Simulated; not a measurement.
# Bands of EuP

```yaml
crystal:
  lattice:
    - [0.00000, 2.95807, 2.95807]
    - [2.95807, 0.00000, 2.95807]
    - [2.95807, 2.95807, 0.00000]
  atoms:
    - { symbol: Eu, position: [0.00000, 0.00000, 0.00000] }
    - { symbol: P, position: [0.50000, 0.50000, 0.50000] }
```

Atom numbers follow the list: Eu1, P2.

Structure from Materials Project entry mp-20300 (possibly hypothetical), not relaxed further.

Where the f shell is localised, expect the real compound to differ from this run without U.

The magnetic state is the one reached from the start moments; no search over orders was made, so it needn't be the ground state.

No spin–orbit coupling, which matters for the heavy atoms here.

All numbers below come from an electronic-structure code, DFT, PBEsol, all-electron LAPW, scalar-relativistic.

Numerical set-up: a Γ-centred 10×10×10 k mesh, Fermi–Dirac smearing of 0.05 eV, basis error target 0.25 meV/atom, spin-polarised from start moments Eu1 7 μB, ending with a cell moment of 6.23 μB.

Points in fractions of the reciprocal vectors of this cell: Γ (0, 0, 0), X (0.5, 0, 0.5), U (0.625, 0.25, 0.625), K (0.375, 0.375, 0.75), L (0.5, 0.5, 0.5), W (0.5, 0.25, 0.75). The path joins them by straight lines in the order Γ–X–U–K–Γ–L–W–X; legs that retrace an earlier one aren't tabulated. Energies are in eV from the Fermi level.

**Question.** Metal or insulator at this level of theory?

**Answer.** No gap opens: metallic or semimetallic.

**Question.** Tabulate bands 17 to 23 of the spin-down channel, counted from the lowest band of the run, along the path.

**Answer.** 
| k (1/Å) | point | band 17 | band 18 | band 19 | band 20 | band 21 | band 22 | band 23 |
| --- | --- | --- | --- | --- | --- | --- | --- | --- |
| 0.00 | Γ | -9.36 | 0.57 | 0.57 | 0.57 | 2.94 | 2.94 | 2.94 |
| 0.27 |  | -9.13 | -0.63 | 0.33 | 0.33 | 2.45 | 3.50 | 3.50 |
| 0.53 |  | -8.71 | -1.75 | 0.07 | 0.07 | 1.67 | 4.06 | 4.06 |
| 0.80 |  | -8.59 | -1.66 | 0.00 | 0.00 | 1.10 | 4.11 | 4.17 |
| 1.06 | X | -8.64 | -1.25 | 0.01 | 0.01 | 0.90 | 4.14 | 4.19 |
| 1.16 |  | -8.62 | -1.25 | -0.20 | -0.04 | 1.09 | 4.13 | 4.19 |
| 1.25 |  | -8.55 | -1.24 | -0.61 | -0.18 | 1.46 | 4.12 | 4.18 |
| 1.34 |  | -8.46 | -1.21 | -1.07 | -0.37 | 1.91 | 4.09 | 4.16 |
| 1.44 | U | -8.36 | -1.51 | -1.18 | -0.57 | 2.41 | 4.04 | 4.13 |
| 1.60 |  | -8.30 | -1.71 | -1.12 | -0.75 | 2.88 | 3.90 | 4.15 |
| 1.76 |  | -8.27 | -1.79 | -1.04 | -0.90 | 3.47 | 3.52 | 4.17 |
| 1.93 |  | -8.30 | -1.71 | -1.12 | -0.75 | 2.88 | 3.90 | 4.15 |
| 2.09 | K | -8.36 | -1.51 | -1.18 | -0.57 | 2.41 | 4.04 | 4.13 |
| 2.37 |  | -8.17 | -2.33 | -0.97 | -0.93 | 3.75 | 3.80 | 3.99 |
| 2.65 |  | -8.51 | -1.92 | -0.79 | -0.43 | 3.26 | 3.62 | 4.00 |
| 2.93 |  | -9.09 | -0.55 | -0.06 | 0.24 | 2.93 | 3.14 | 3.49 |
| 3.21 | Γ | -9.36 | 0.57 | 0.57 | 0.57 | 2.94 | 2.94 | 2.94 |
| 3.44 |  | -9.17 | -0.21 | 0.18 | 0.18 | 2.94 | 3.18 | 3.18 |
| 3.67 |  | -8.69 | -1.54 | -0.47 | -0.47 | 3.03 | 3.68 | 3.68 |
| 3.90 |  | -8.15 | -2.61 | -0.94 | -0.94 | 3.35 | 3.99 | 3.99 |
| 4.13 | L | -7.90 | -3.03 | -1.11 | -1.11 | 3.57 | 4.05 | 4.05 |
| 4.32 |  | -7.97 | -2.86 | -1.09 | -1.05 | 3.57 | 3.99 | 4.06 |
| 4.51 |  | -8.12 | -2.39 | -1.06 | -0.93 | 3.53 | 3.77 | 4.11 |
| 4.70 |  | -8.27 | -1.79 | -1.04 | -0.90 | 3.47 | 3.52 | 4.17 |
| 4.89 | W | -8.33 | -1.38 | -1.03 | -1.03 | 3.45 | 3.45 | 4.20 |
| 5.02 |  | -8.38 | -1.21 | -1.15 | -0.84 | 2.73 | 3.89 | 4.19 |
| 5.15 |  | -8.49 | -1.22 | -0.76 | -0.57 | 1.94 | 4.06 | 4.18 |
| 5.28 |  | -8.60 | -1.24 | -0.24 | -0.22 | 1.26 | 4.13 | 4.19 |
| 5.42 | X | -8.64 | -1.25 | 0.01 | 0.01 | 0.90 | 4.14 | 4.19 |

Cost: the run behind this (2 atoms in its input) took 75 s (wall time) on one thread (processor not recorded). The program was a development build.
